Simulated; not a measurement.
## AlAgS2, a database entry at a rescaled volume

```yaml
crystal:
  lattice:
    - [3.52163, 0.00000, 0.00000]
    - [-1.76081, 3.04982, 0.00000]
    - [0.00000, 0.00000, 6.88227]
  atoms:
    - { symbol: Ag, position: [0.33330, 0.66670, 0.54500] }
    - { symbol: Al, position: [0.00000, 0.00000, 0.00000] }
    - { symbol: S, position: [0.33330, 0.66670, 0.18600] }
    - { symbol: S, position: [0.66670, 0.33330, 0.81400] }
```

Method: r2SCAN, no spin polarisation; PAW, plane waves to 500 eV, 8×8×4 Γ-centred mesh, fermi-dirac occupations (width 0.1 eV), atoms fixed.

**Question.** Which atom feels the largest force, and which way?

**Answer.** The largest is on Al2: 0.99 eV/Å, components (0.00, 0.00, 0.99). It makes 58° with the line to a nearest neighbour, S3 at 2.40 Å.

**Question.** Is the cell too large or too small?

**Answer.** The pressure is 0.2 GPa (compression positive), so with the atoms held at these fractions the cell is close to zero pressure; the forces are large, so a full relaxation may end otherwise.

**Question.** What is the band gap?

**Answer.** The gap is 2.24 eV, indirect (the least direct gap found is 2.31 eV).

**Question.** Describe some of the short contacts.

**Answer.** Ag–S at 2.47 Å: least valence density 0.46 e/Å³ and ELF 0.29 there. Al–S at 2.40 Å is left out, since its least density falls inside a PAW sphere. These are pseudo-fields; inside the PAW spheres they differ from the all-electron ones.

Origin: a database entry at a rescaled volume.

Run time: the run behind this (4 atoms in its input) took 53 s on one thread (processor not recorded). The program was a development build.
